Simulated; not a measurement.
# TaRu (Cmmm): a series of runs

One crystal, TaRu, is run at these levels: PBEsol; tasks: single point, equation of state.

Everything below comes from runs of the program. Logs are shortened: lines on timing, memory, paths and dates and some standing lists are left out, and cuts for length are marked.

## 1. Starting point

Symmetry: Cmmm, No. 65, orthorhombic system. Conventional cell: a = 3.308 Å, b = 4.683 Å, c = 4.162 Å, α = 90.00°, β = 90.00°, γ = 90.00°. Ta (site symmetry mmm) has 4 Ru at 2.66 Å and 4 Ta at 2.87 Å as nearest neighbours. Ru (site symmetry mmm) has 4 Ta at 2.66 Å and 4 Ru at 2.87 Å as nearest neighbours.

The cell comes from a database or a generator and needn't be the stable form of this composition.

## 2. Single point, PBEsol, 15.16 Å³/atom (volume scaled by 0.94)

input.yaml

```yaml
crystal:
  lattice:
    - [1.6203549333, -2.2938115668, 0.0]
    - [1.6203549333, 2.2938115668, 0.0]
    - [0.0, 0.0, 4.0774517494]
  atoms:
    - { symbol: Ta, position: [0.5, 0.5, 0.5] }
    - { symbol: Ru, position: [0.0, 0.0, 0.0] }
hamiltonian:
  xc: pbesol
  pseudopotentials: { kind: paw }
kpoints:
  mp_grid: { grid: [10, 10, 7] }
scf:
  occupations: { method: fermi_dirac, width: 0.05 }
output:
  forces: true
  stress: true
  eigenvalues: true
  write_density: true
  write_potential: true
  elf: true
  volumetric_format: npy
```

Potentials or basis: built-in PAW.

The run is started by

```sh
$ dft run input.yaml --threads 2 --pin off --max-ram 5632MiB --backend cpu --events-out ev --progress --plain --runs-dir out
```

The log of the run:

```text
Warning: RAYON_NUM_THREADS=2 ignored (pool sized by the plan → 2); use --threads N
Engine: dft, x86_64-unknown-linux-gnu
Pseudopotentials: kind: paw
Pseudopotential: Ta, paw, valence charge 13, recommended cutoff 420 eV (normal), Ta.paw
Pseudopotential: Ru, paw, valence charge 16, recommended cutoff 420 eV (normal), Ru.paw
Functional definition: PBEsol
  exchange = pbesol_x
  correlation = pbesol_c
Crystal: 2 atoms, lattice volume = 30.310 Å³
Basis set: ecut = 420 eV, 607 PW (Γ), exchange–correlation on 40×40×60 points (8 copies of the dense FFT grid, shifted against one another)
Bands: 19, of which v1, the nominal top of the filled ones, is band 15 counted from 1 (14 counted from 0)
Symmetry: 8 space group operations
Space group: Cmmm (ITA 65), of the structure as read, at distance tolerance 3.1e-5 Å
k-points: 124 of 700
Non-local potential: Ta, projectors of the file, l = 0: 3, l = 1: 2, l = 2: 2, l = 3: 1
Non-local potential: Ru, projectors of the file, l = 0: 3, l = 1: 2, l = 2: 2, l = 3: 1
PAW form: soft (Blöchl's): semilocal exchange-correlation on the pseudo side does not see the compensation charge
PAW frozen core: Ta, regenerated for the run's functional, and the local potential with it (the file was generated under x = pbe(κ = 0.804, μ = 0.2195149727645171), c = pbe(β = 0.06672455060314922))
PAW frozen core: Ru, regenerated for the run's functional, and the local potential with it (the file was generated under x = pbe(κ = 0.804, μ = 0.2195149727645171), c = pbe(β = 0.06672455060314922))
PAW one-centre angular grid: Ta, 590 points (default); XC on 64 Gauss nodes
PAW one-centre angular grid: Ru, 590 points (default); XC on 64 Gauss nodes
Initial density: superposition of atomic densities (neutral atoms: chi_scale 0, normalization atom), corrected by the library's trained network
Initial wavefunctions: pseudopotential atomic-orbital guess
Functional: x = pbesol(κ = 0.804, μ = 0.12345679012345678), c = pbesol(β = 0.046)
SCF iter   1: F=—  HF=-15623.229938 eV  |F-HF|=—  |Δ(HF+E_count)|=         —  Δρ=1.81e-2  dr2=1.78e-1  ethr=1.77e-3  ⟨swp⟩=5.6  Hψ=10275  notcnv=0
preconditioner: auto → none  [metal: Δε(μ)=0.005 eV  Ē_g=5.845 eV  σ=0.050 eV  W_gap=0.02  n_scr=6 (ndim 8)  ℏωp=24.3 eV  f_vac=0.000  D(μ)=1.93/eV (n_scr^D=22)  sad-step TF]
SCF iter   2: F=—  HF=-15623.221981 eV  |F-HF|=—  |Δ(HF+E_count)|=   7.96e-3  Δρ=1.26e-2  dr2=1.02e-1  ethr=6.12e-4  ⟨swp⟩=1.1  Hψ=3355  notcnv=0
SCF iter   3: F=—  HF=-15623.211609 eV  |F-HF|=—  |Δ(HF+E_count)|=   1.04e-2  Δρ=2.66e-3  dr2=2.13e-3  ethr=3.53e-4  ⟨swp⟩=1.9  Hψ=2672  notcnv=0
SCF iter   4: F=—  HF=-15623.211247 eV  |F-HF|=—  |Δ(HF+E_count)|=   3.62e-4  Δρ=6.66e-4  dr2=5.97e-5  ethr=7.35e-6  ⟨swp⟩=2.2  Hψ=3799  notcnv=0
SCF iter   5: F=—  HF=-15623.211232 eV  |F-HF|=—  |Δ(HF+E_count)|=   1.51e-5  Δρ=1.30e-4  dr2=5.79e-6  ethr=2.06e-7  ⟨swp⟩=2.0  Hψ=3918  notcnv=0
SCF iter   6: F=—  HF=-15623.211230 eV  |F-HF|=—  |Δ(HF+E_count)|=   1.59e-6  Δρ=2.89e-5  dr2=1.28e-7  ethr=2.00e-8  ⟨swp⟩=2.2  Hψ=3359  notcnv=0
SCF iter   7: F=-15623.211230 eV  HF=-15623.211230 eV  |F-HF|=9.57e-10  |Δ(HF+E_count)|=   3.17e-8  Δρ=5.38e-6  dr2=3.30e-9  ethr=3.45e-10  ⟨swp⟩=8.3  Hψ=14183  notcnv=0
SCF 1 converged in 7 iterations: F = -15623.211230 eV  dr2 = 3.30e-9
SCF converged after 7 iterations
Free energy (F): -15623.211230 eV
Harris-Foulkes:  -15623.211230 eV  (|F-HF|=9.57e-10)
Internal energy: -15623.193758 eV  (E = F + TS)
E sigma→0 (E₀):  -15623.202494 eV
Entropy (-TS):   -0.017473 eV (-8.736 meV/atom)
Fermi energy:    21.932766 eV
--- Per-component energies (eV) ---
  E_band       = -146.821436
  E_kinetic    = 884.165199
  E_local      = -1875.267034  (includes V_loc(G=0)·N_el)
  E_nonlocal   = 363.651173
  E_hartree    = 631.769464
  E_xc         = -407.769939
  E_vxc        = -444.199047  (∫ρ·V_xc dr)
  E_paw        = -11672.819878  (= ΣΔE_a)
  E_vpaw       = -338.711726  (= ΣTr[D̂ρ^β])
  E_aug_tail   = -0.000048  (compensation charges beyond the density's cutoff)
  E_ewald      = -3547.389637
  E_core_change = 0.466942  (= ΣΔE_core)
  E_smearing   = -0.017473  (= −TS)
  E_closure    = -0.000000  (closes the sum)
  Σ components = -15623.211230   (vs F -15623.211230, Δ=0.00e0)
--- Forces (eV/Å), atoms counted from 1 ---
  atom   1  Ta     0.00000000     0.00000000     0.00000000
  atom   2  Ru    -0.00000000     0.00000000     0.00000000
  max |Σ_I F_I| component: 5.92e-30 eV/Å
--- Stress (GPa, compression-positive) ---
        8.457276       0.000000       0.000000
        0.000000       3.577704       0.000000
        0.000000       0.000000       9.675226
  P = ⅓ Tr σ = 7.2367 GPa (72.367 kbar)
--- Band table (eV; the first three rows and the last of 124) ---
  k-point 0: bands = ["-50.7397", "-45.7699", "-20.9133", "-20.6488", "-20.4405", "-12.3822", "-11.8842", "-11.7041", "13.4203", "16.0200", "17.9432", "19.0347", "20.1744", "21.5605", "21.5686", "23.0115", "24.6592", "25.7023", "25.8892"]
  k-point 1: bands = ["-50.7393", "-45.7708", "-20.9052", "-20.6477", "-20.4404", "-12.4042", "-11.8891", "-11.7039", "13.6939", "16.1484", "18.0396", "19.2734", "20.2647", "21.3742", "21.5329", "22.4300", "24.2926", "25.4702", "25.7714"]
  k-point 2: bands = ["-50.7382", "-45.7728", "-20.8867", "-20.6453", "-20.4403", "-12.4535", "-11.9003", "-11.7035", "14.4426", "16.4282", "18.2972", "19.9294", "20.4969", "20.9237", "21.2259", "21.4544", "23.2725", "25.0200", "25.5302"]
  k-point 123: bands = ["-50.6694", "-45.6457", "-20.8993", "-20.8349", "-20.7956", "-12.8978", "-12.3988", "-12.2720", "17.3750", "17.7791", "17.7967", "19.0648", "19.4799", "20.9759", "22.3889", "23.2147", "23.9364", "28.8898", "29.1116"]
```

Run time: 14 s. Hardware: 2 threads of Intel Xeon at 2.50GHz (Skylake/Cascade Lake), shared host; peak memory 0.38 GiB.

What came out:

* Free energy: -15623.2112 eV
* Pressure: 7.2 GPa
* Band gap on the k mesh: none (metal or under the smearing width)

Caveat: the PAW data sets come from PBE, with cores solved anew for the run's functional, which leaves a small shift of forces and pressure.

## 3. Single point, PBEsol, 15.48 Å³/atom (volume scaled by 0.96)

input.yaml

```yaml
crystal:
  lattice:
    - [1.6317662595, -2.3099657016, 0.0]
    - [1.6317662595, 2.3099657016, 0.0]
    - [0.0, 0.0, 4.1061671444]
  atoms:
    - { symbol: Ta, position: [0.5, 0.5, 0.5] }
    - { symbol: Ru, position: [0.0, 0.0, 0.0] }
hamiltonian:
  xc: pbesol
  pseudopotentials: { kind: paw }
kpoints:
  mp_grid: { grid: [10, 10, 7] }
scf:
  occupations: { method: fermi_dirac, width: 0.05 }
output:
  forces: true
  stress: true
  eigenvalues: true
```

Potentials or basis: built-in PAW.

The run is started by

```sh
$ dft run input.yaml --threads 2 --pin off --max-ram 5632MiB --backend cpu --events-out ev --progress --plain --runs-dir out
```

Wall time 10 s (2 threads of Intel Xeon at 2.50GHz (Skylake/Cascade Lake), shared host); peak memory 0.38 GiB.

Results (log left out):

| Item | Value |
| --- | --- |
| Free energy | -15623.2282 eV |
| Pressure | 1.3 GPa |
| Band gap on the k mesh | none (metal or under the smearing width) |

Caveat: the PAW data sets come from PBE, with cores solved anew for the run's functional, which leaves a small shift of forces and pressure.

## 4. Single point, PBEsol, 15.80 Å³/atom (volume scaled by 0.98)

input.yaml, as its differences from that of step 3:

```diff
@@ -2,5 +2,5 @@
   lattice:
-    - [1.6317662595, -2.3099657016, 0.0]
-    - [1.6317662595, 2.3099657016, 0.0]
-    - [0.0, 0.0, 4.1061671444]
+    - [1.6430201756, -2.325897003, 0.0]
+    - [1.6430201756, 2.325897003, 0.0]
+    - [0.0, 0.0, 4.1344864334]
   atoms:
```

The run is started by

```sh
$ dft run input.yaml --threads 2 --pin off --max-ram 5632MiB --backend cpu --events-out ev --progress --plain --runs-dir out
```

Wall time 9.9 s (2 threads of Intel Xeon at 2.50GHz (Skylake/Cascade Lake), shared host); peak memory 0.38 GiB.

It converged, with:

```yaml
Free_energy: -15623.2226 eV
Pressure: -4.0 GPa
Band_gap_on_the_k_mesh: none (metal or under the smearing width)
```

Caveat: the PAW data sets come from PBE, with cores solved anew for the run's functional, which leaves a small shift of forces and pressure.

## 5. Single point, PBEsol, 16.12 Å³/atom

input.yaml, as its differences from that of step 4:

```diff
@@ -2,5 +2,5 @@
   lattice:
-    - [1.6430201756, -2.325897003, 0.0]
-    - [1.6430201756, 2.325897003, 0.0]
-    - [0.0, 0.0, 4.1344864334]
+    - [1.654122, -2.341613, 0.0]
+    - [1.654122, 2.341613, 0.0]
+    - [0.0, 0.0, 4.162423]
   atoms:
@@ -19 +19,5 @@
   eigenvalues: true
+  write_density: true
+  write_potential: true
+  elf: true
+  volumetric_format: npy
```

The run is started by

```sh
$ dft run input.yaml --threads 2 --pin off --max-ram 5632MiB --backend cpu --events-out ev --progress --plain --runs-dir out
```

It took 17 s on 2 threads of Intel Xeon at 2.50GHz (Skylake/Cascade Lake), shared host; peak memory 0.38 GiB.

It converged, with:

| Quantity | Value |
| --- | --- |
| Free energy | -15623.1968 eV |
| Pressure | -8.7 GPa |
| Band gap on the k mesh | none (metal or under the smearing width) |

Caveat: the PAW data sets come from PBE, with cores solved anew for the run's functional, which leaves a small shift of forces and pressure.

## 6. Single point, PBEsol, 16.44 Å³/atom (volume scaled by 1.02)

input.yaml

```yaml
crystal:
  lattice:
    - [1.6650767696, -2.3571208228, 0.0]
    - [1.6650767696, 2.3571208228, 0.0]
    - [0.0, 0.0, 4.1899895186]
  atoms:
    - { symbol: Ta, position: [0.5, 0.5, 0.5] }
    - { symbol: Ru, position: [0.0, 0.0, 0.0] }
hamiltonian:
  xc: pbesol
  pseudopotentials: { kind: paw }
kpoints:
  mp_grid: { grid: [10, 10, 7] }
scf:
  occupations: { method: fermi_dirac, width: 0.05 }
output:
  forces: true
  stress: true
  eigenvalues: true
```

Potentials or basis: built-in PAW.

The run is started by

```sh
$ dft run input.yaml --threads 2 --pin off --max-ram 5632MiB --backend cpu --events-out ev --progress --plain --runs-dir out
```

It took 13 s on 2 threads of Intel Xeon at 2.50GHz (Skylake/Cascade Lake), shared host; peak memory 0.38 GiB.

It converged, with:

```
Free energy            : -15623.1530 eV
Pressure               : -13.0 GPa
Band gap on the k mesh : none (metal or under the smearing width)
```

Caveat: the PAW data sets come from PBE, with cores solved anew for the run's functional, which leaves a small shift of forces and pressure.

## 7. Single point, PBEsol, 16.77 Å³/atom (volume scaled by 1.04)

input.yaml, as its differences from that of step 6:

```diff
@@ -2,5 +2,5 @@
   lattice:
-    - [1.6650767696, -2.3571208228, 0.0]
-    - [1.6650767696, 2.3571208228, 0.0]
-    - [0.0, 0.0, 4.1899895186]
+    - [1.6758892594, -2.3724272311, 0.0]
+    - [1.6758892594, 2.3724272311, 0.0]
+    - [0.0, 0.0, 4.2171980051]
   atoms:
```

The run is started by

```sh
$ dft run input.yaml --threads 2 --pin off --max-ram 5632MiB --backend cpu --events-out ev --progress --plain --runs-dir out
```

Wall time 10 s (2 threads of Intel Xeon at 2.50GHz (Skylake/Cascade Lake), shared host); peak memory 0.39 GiB.

The run converged. Its results:

```
Free energy            : -15623.0929 eV
Pressure               : -16.8 GPa
Band gap on the k mesh : none (metal or under the smearing width)
```

Caveat: the PAW data sets come from PBE, with cores solved anew for the run's functional, which leaves a small shift of forces and pressure.

## 8. Single point, PBEsol, 17.09 Å³/atom (volume scaled by 1.06)

input.yaml, as its differences from that of step 7:

```diff
@@ -2,5 +2,5 @@
   lattice:
-    - [1.6758892594, -2.3724272311, 0.0]
-    - [1.6758892594, 2.3724272311, 0.0]
-    - [0.0, 0.0, 4.2171980051]
+    - [1.6865640011, -2.38753864, 0.0]
+    - [1.6865640011, 2.38753864, 0.0]
+    - [0.0, 0.0, 4.2440598631]
   atoms:
@@ -19 +19,5 @@
   eigenvalues: true
+  write_density: true
+  write_potential: true
+  elf: true
+  volumetric_format: npy
```

The run is started by

```sh
$ dft run input.yaml --threads 2 --pin off --max-ram 5632MiB --backend cpu --events-out ev --progress --plain --runs-dir out
```

Wall time 14 s (2 threads of Intel Xeon at 2.50GHz (Skylake/Cascade Lake), shared host); peak memory 0.39 GiB.

Results (log left out):

```yaml
Free_energy: -15623.0184 eV
Pressure: -20.2 GPa
Band_gap_on_the_k_mesh: none (metal or under the smearing width)
```

Caveat: the PAW data sets come from PBE, with cores solved anew for the run's functional, which leaves a small shift of forces and pressure.

## 9. Equation of state, PBEsol

Potentials or basis: built-in PAW.

No new run: the results of the series are fitted here.

Results:

```
Equilibrium volume                        : 15.55 Å³/atom
Bulk modulus at fixed shape and positions : 263 GPa
Pressure derivative of the bulk modulus   : 4.4
```

Energy against volume, from the lowest point:
```
volume (Å³/atom)  energy (meV/atom)
          15.155               8.49
          15.477               0.00
          15.800               2.79
          16.122              15.69
          16.445              37.62
          16.767              67.64
          17.090             104.90
```

Caveat: the cell was scaled at fixed shape and fractional positions, which overstates the stiffness of a crystal with free parameters, most of all of layers and chains.
